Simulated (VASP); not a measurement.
A run of VASP 6.6.1:

File INCAR:

```
SYSTEM = SnS2
PREC = Accurate ; ENCUT = 450
EDIFF = 1E-6 ; ISMEAR = 0
SIGMA = 0.02 ; LREAL = .False.
LASPH = .True. ; NELM = 80
ALGO = Fast ; ISIF = 2
LWAVE = .False. ; LCHARG = .False.
GGA = PE
```

Contents of KPOINTS:

```
Automatic mesh
0
Gamma
  4 4 3
  0 0 0
```

The input POSCAR:

```
SnS2
1.0
    3.6390000000      0.0000000000      0.0000000000
   -1.8195000000      3.1514664444      0.0000000000
    0.0000000000      0.0000000000      5.8680000000
Sn S
1 2
Direct
    0.0000000000      0.0000000000      0.0000000000
    0.6666666667      0.3333333333      0.7500000000
    0.3333333333      0.6666666667      0.2500000000
```

Potentials or basis: VASP PAW PBE potentials, release 64 (Sn_d_GW, S_GW).

The run is started by

```sh
$ cat potpaw_PBE.64/Sn_d_GW/POTCAR potpaw_PBE.64/S_GW/POTCAR > POTCAR
$ mpirun -np 1 vasp_std > vasp.out
```

Hardware: 1 thread of Intel(R) Xeon(R) 6975P-C (Granite Rapids), with other jobs on the host.

Q: Estimate the wall time of this run.

A: Wall time 18 s on 1 thread of Intel(R) Xeon(R) 6975P-C (Granite Rapids), on a shared host, peak memory 0.18 GiB. Counts: scf iterations 29, k points 9.
